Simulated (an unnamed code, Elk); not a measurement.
# unnamed-code LAPW against Elk on InTe

```yaml
crystal:
  lattice:
    - [0.00000, 2.88500, 2.88500]
    - [2.88500, 0.00000, 2.88500]
    - [2.88500, 2.88500, 0.00000]
  atoms:
    - { symbol: In, position: [0.00000, 0.00000, 0.00000] }
    - { symbol: Te, position: [0.50000, 0.50000, 0.50000] }
```

Atom numbers follow the list: In1, Te2.

The conventional cell has a = 5.770 Å, b = 5.770 Å, c = 5.770 Å, α = 90.00°, β = 90.00°, γ = 90.00°. In (atom 1) is surrounded by 6 Te at 2.88 Å. Te (atom 2) is surrounded by 6 In at 2.88 Å.

The cell comes from COD entry 1537681, which wasn't checked; take it as a given geometry.

No spin–orbit coupling, which matters for the heavy atoms here.

All numbers are computed: DFT, PBE, all-electron LAPW, scalar-relativistic (unnamed code); DFT, PBE, all-electron APW+lo, Dirac cores, scalar-relativistic bands (Elk 11.2.3 with local patches).

For LAPW: a Γ-centred 10×10×10 k mesh, Fermi–Dirac smearing of 0.03 eV, basis error target 0.5 meV/atom, no spin polarisation. Elk uses a Γ-centred 10×10×10 k mesh, Fermi–Dirac smearing of 0.0272 eV, R·Kmax = 8 on the mean sphere radius, lmax = 10.

Levels are in eV from the Fermi level of each run, named by the unnamed code's filling and matched by band index.

| quantity | unnamed code | Elk | difference |
| --- | --- | --- | --- |
| third level below zero at U (0.625, 0.250, 0.625) | -6.411 | -6.407 | +0.004 |
| highest filled level at U (0.625, 0.250, 0.625) | -1.850 | -1.850 | 0.000 |
| lowest empty level at U (0.625, 0.250, 0.625) | 3.705 | 3.727 | +0.022 |
| third level below zero at Γ (0.000, 0.000, 0.000) | -2.265 | -2.258 | +0.007 |
| highest filled level at Γ (0.000, 0.000, 0.000) | -1.396 | -1.396 | 0.000 |
| lowest empty level at Γ (0.000, 0.000, 0.000) | 5.156 | 5.163 | +0.007 |
| third level below zero at X (0.500, 0.000, 0.500) | -4.449 | -4.452 | -0.003 |
| highest filled level at X (0.500, 0.000, 0.500) | -4.438 | -4.434 | +0.004 |
| lowest empty level at X (0.500, 0.000, 0.500) | 1.860 | 1.870 | +0.010 |

(1) How closely do the listed levels (all under 8 eV) agree, and where least?

Results:

(1) On average within 6 meV; the largest difference is 22 meV, for the lowest empty level at U (0.625, 0.250, 0.625). Mesh, smearing or basis can differ between the runs, so the differences give a measure of numerical error and don't rank the programs.

Wall times with 2 atoms in the input: unnamed code, 19 s, on one thread (processor not recorded). Time covers all that its run computed. The unnamed code was a development build.
